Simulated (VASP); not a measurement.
ScTe:

```
Te Sc
1.0
     4.12200    0.00000    0.00000
    -2.06100    3.56976    0.00000
     0.00000    0.00000    6.73500
Te Sc
2 2
Direct
  0.66667 0.33333 0.75000
  0.33333 0.66667 0.25000
  0.00000 0.00000 0.50000
  0.00000 0.00000 0.00000
```

```yaml
Program: VASP 6.6.1
Task: single point
Functional: PBE
Potentials_or_basis: VASP PAW PBE potentials, release 64 (Te, Sc_sv)
Cutoff: 520 eV
k_mesh: 8 × 8 × 4
Occupations: fermi-dirac, width 0.05 eV
Spin: no spin polarisation
```

On this cell: pressure 3.0 GPa; largest force under 0.003 eV/Å; band gap on the k mesh none (metal or under the smearing width).

The same run follows on a disturbed copy (atoms moved at random, drawn with an rms of 0.05 Å):

```
CELL_PARAMETERS angstrom
4.12200 0.00000 0.00000
-2.06100 3.56976 0.00000
0.00000 0.00000 6.73500
ATOMIC_POSITIONS crystal
Te 0.66142 0.33105 0.75545
Te 0.33520 0.66607 0.25036
Sc 0.00257 0.99213 0.49340
Sc 0.01068 0.01572 0.00298
```

Question: What changes?

Answer: The energy (extrapolated to zero smearing) moves by +9.6 meV/atom; pressure 3.2 GPa; largest force 0.535 eV/Å; band gap on the k mesh none (metal or under the smearing width).

Forces on the atoms (eV/Å):
```
Te   0.220  0.149 -0.333
Te   0.052  0.099 -0.003
Sc  -0.171  0.171  0.477
Sc  -0.100 -0.418 -0.141
```

Stress tensor (GPa, compression positive):
```
 2.73  0.20 -0.13
 0.20  2.55  0.11
-0.13  0.11  4.38
```

Time and hardware: of two timed runs behind this (PBE single point; inputs of 4 atoms), the shorter took 58 s of wall time and the longer 4.2 min, on one MPI rank of AMD EPYC 9R45 (Zen 5). Launch command: `mpirun -np 1 vasp_std > vasp.out`. The hosts were shared, so the times are rough.
